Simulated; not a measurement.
A series in volume scale on InP

All results are calculated. Free energy against uniform scaling of the volume at fixed shape and fractions; periodic cell, basis, potentials, k mesh and filling as listed.

The cell before it is scaled or strained (space group P6_3mc, No. 186):
```
cell vectors (Å)
   4.1820     0.0000     0.0000
  -2.0910     3.6217     0.0000
   0.0000     0.0000     6.8627
atoms (fractions of the cell vectors)
In  0.66667  0.33333  0.50020
In  0.33333  0.66667  0.00020
P   0.66667  0.33333  0.87480
P   0.33333  0.66667  0.37480
```

Settings of every row: functional LDA; dispersion none; potentials PAW; wave cutoff 500 eV; density cutoff 2000 eV; k mesh 6x6x4; k shift 0x0x0; occupations fixed; smearing width 0 eV; spin none.

Limits: coarse k mesh, up to 40 meV an atom off; the cell comes from a prototype or a list of computed structures and needn't be the stable phase.

| row | volume scale | V (Å³/atom) | energy above lowest point (meV/atom) | pressure (GPa) |
| --- | --- | --- | --- | --- |
| 1 | 0.9406 | 24.442 | 0 | 0.8 |
| 2 | 0.9703 | 25.214 | 1.5 | -1.37 |
| 3 | 1 | 25.986 | ? | ? |
| 4 | 1.0297 | 26.757 | 31.8 | -4.71 |
| 5 | 1.0594 | 27.529 | 57.6 | -5.97 |

Question: what energy above lowest point and pressure should row 3 give?

Worked fit of energy above lowest point. Take u = (V_r/V)^(2/3) − 1 with V_r = 25.986 Å³ an atom, which is twice the finite (Eulerian) strain; such expansions in the strain, on which the Birch-Murnaghan equation of state is built, carry the rest volume and the bulk modulus. The shown rows have u = 0.04168, 0.02031, -0.0193, -0.03772. Least squares give energy above lowest point = 12.64 − 771.1 × u + 11198 × u² meV/atom; a straight line predicts inner rows, each left out in turn, worse (root mean square 10 against 0.26 meV/atom). The rows lie off it by 0.0, -0.1, 0.1, -0.1. Its lowest point lies at u = 0.0344, or V = 24.7 Å³ an atom, and the curvature there gives the bulk modulus at fixed shape and fractions, B = (4/9)(1 + u)² E″(u)/V = 69.1 GPa. Letting shape and atoms relax would as a rule lower it, by much in layered, chain or molecular crystals. The withheld row has u = 0, so the fit gives 12.64 − 771.1 × (0) + 11198 × (0)² = 12.6 meV/atom.

The calculation gave 12.7 meV/atom. The fit lies 0.1 meV/atom (0.17 % of the column's range) below it, one unit of the last digit.

Worked fit of pressure. Take u = (V_r/V)^(2/3) − 1 with V_r = 25.986 Å³ an atom, which is twice the finite (Eulerian) strain; such expansions in the strain, on which the Birch-Murnaghan equation of state is built, carry the rest volume and the bulk modulus. The shown rows have u = 0.04168, 0.02031, -0.0193, -0.03772. Least squares give pressure = −3.192 + 84.14 × u + 278.8 × u² GPa; a straight line predicts inner rows, each left out in turn, worse (root mean square 0.25 against 0.0048 GPa). All shown rows lie on it to the printed digit. The pressure vanishes at u = 0.0341, or V = 24.71 Å³ an atom, and there the bulk modulus at fixed shape and fractions is B = −V dP/dV = (2/3)(1 + u) dP/du = 71.1 GPa. Letting shape and atoms relax would as a rule lower it, by much in layered, chain or molecular crystals. The withheld row has u = 0, so the fit gives −3.192 + 84.14 × (0) + 278.8 × (0)² = -3.19 GPa.

The calculation gave -3.19 GPa. The fit meets it to the printed digit.

Timing: 5 timed runs behind this (inputs of 4 atoms) took 3.4 to 5.1 s of wall time each (median 4.8 s), on one thread of Intel Xeon at 2.3 GHz. The hosts were shared, and the program was a development build.
